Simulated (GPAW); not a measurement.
Input of a GPAW 26.7.0 run:

Contents of run.py:

```python
import numpy as np
from ase import Atoms
from ase.dft.bandgap import bandgap
from ase.io import write
from gpaw import GPAW, PW
from gpaw.response.df import DielectricFunction

atoms = Atoms(['Se', 'Be'],
              cell=[[0.0, 2.535, 2.535],
                    [2.535, 0.0, 2.535],
                    [2.535, 2.535, 0.0]],
              scaled_positions=[[0.75, 0.75, 0.75],
                                [0.0, 0.0, 0.0]],
              pbc=True)

calc = GPAW(mode=PW(600),
            xc='LDA',
            kpts={'size': (7, 7, 7), 'gamma': True},
            occupations={'name': 'fermi-dirac', 'width': 0.001},
            nbands=11,
            convergence={'density': 1e-06},
            maxiter=150,
            txt='gpaw.txt')
atoms.calc = calc
energy = atoms.get_potential_energy()
calc.write('gs.gpw')
write('result.traj', atoms)
print(f'Energy: {energy:.6f} eV')
print('Fermi level:', round(calc.get_fermi_level(), 4), 'eV')
print(f'Gap: {bandgap(calc)[0]:.4f} eV, direct: {bandgap(calc, direct=True)[0]:.4f} eV')

for size in [(16, 16, 16), (23, 23, 23)]:
    name = 'x'.join(str(n) for n in size)
    dense = calc.fixed_density(kpts={'size': size, 'gamma': True},
                               nbands=30, convergence={'bands': 24, 'eigenstates': 1e-7},
                               update_fermi_level=True, txt=f'dense-{name}.txt')
    dense.write(f'{name}.gpw', mode='all')
    df = DielectricFunction(f'{name}.gpw', frequencies=np.array([0.0]), hilbert=False, eta=0.001,
                            ecut=80, nbands=24, intraband=False, txt=f'df-{name}.txt')
    for xc in ['RPA', 'LR0.1', 'Bootstrap']:
        for direction in ['x', 'y', 'z', [0, 1, 1], [1, 0, 1], [1, 1, 0]]:
            e0, e = df.get_macroscopic_dielectric_constant(xc=xc, direction=direction)
            print(f'{name} {xc} {direction}: {e0:.4f} without, {e:.4f} with local fields')
```

Potentials or basis: the program's PAW data sets (release 1.2.1) made for this functional, pw.

Run with:

```bash
$ OMP_NUM_THREADS=1 python run.py
```

Problem. What does it give for the electronic dielectric tensor (diagonal)?

Solution. 5.69.

Problem. Predict the band gap on the k mesh.

Solution. 2.52 eV, indirect (least direct gap 4.49 eV).

Electronic dielectric tensor:
```
5.69 0.00 0.00
0.00 5.69 0.00
0.00 0.00 5.69
```

Caveat: the long-wavelength limit can be off by a per cent or two; an odd mesh through Γ misses points on the zone boundary, where band edges often lie.

Timing: the GPAW run behind this (2 atoms in its input) took 3.8 min of wall time on one thread of AMD EPYC 7R43 (Zen 3). The host was shared, so the time is rough.
